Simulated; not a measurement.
## Yb on a Bi site in Bi2Te3: two starts of the same cell

Computed with a plane-wave PAW code (scalar-relativistic, PAW set soft_2): PBE+U (Yb 6 eV), collinear spin, 420 eV cutoff, k-mesh 2×2×2.

The host crystal:

```
Bi Te
1.0
     2.22443    1.28428   10.67239
    -2.22443    1.28428   10.67239
     0.00000   -2.56855   10.67239
Bi Te
2 3
Direct
  0.60253 0.60253 0.60253
  0.39747 0.39747 0.39747
  0.78448 0.78448 0.78448
  0.00000 0.00000 0.00000
  0.21552 0.21552 0.21552
```

The dopant sits at (0.603, 0.603, 0.603) in fractions of that cell, in a supercell of 20 atoms (matrix rows [[2,0,-2],[0,2,-2],[1,1,-1]]). It takes 1 of 8 such atoms, so the crystal is heavily doped. Both runs start Yb with the same moment, and its neighbours at different places; then the atoms relax.

```tsv
start	starting moment on Yb (μB)	final moment along the start's (μB)	moment of the cell (μB)	4f electrons (Löwdin, with covalent weight)	nearest neighbours (Å)	gap on the mesh (eV)	carrier in a band of the host
first (3.09 to 3.29 Å to the neighbours)	1	0.00	0.01	14.0	6 Te at 3.17 to 3.19	0.00	yes
second (3.27 to 3.29 Å to the neighbours)	1	0.00	0.00	14.0	6 Te at 3.17 to 3.19	0.00	yes
```

Task: Which start ends lower?

Result: Neither: both end within 0.01 eV.

Caveats: a carrier lies in a band of the host or at its edge, so the energy may hold band filling; bands were filled unevenly over the k points at some point of the run; a moment set at the start was lost; open f or d shells may hold a state above the lowest; the odd electron ends without a moment, so a state with one unpaired electron may lie lower; the supercell is small; the atoms kept the symmetry of the start, so a distorted state could lie lower.

Cost: 6 of the runs behind this took 5.2 s to 5.4 min of wall time each (median 62 s), on 8 threads of Arm Neoverse V1. Of these: PBE single point (20 atoms), 5.2 s; PBE cell relaxation (5 atoms), 17 s; PBE+U relaxation (2 runs, 20 atoms), 1.8 min each; PBE phonon run, 5.4 min. The times give a sense of scale, and aren't a controlled comparison. The machines were shared, so the times are rough. The program was a development build.
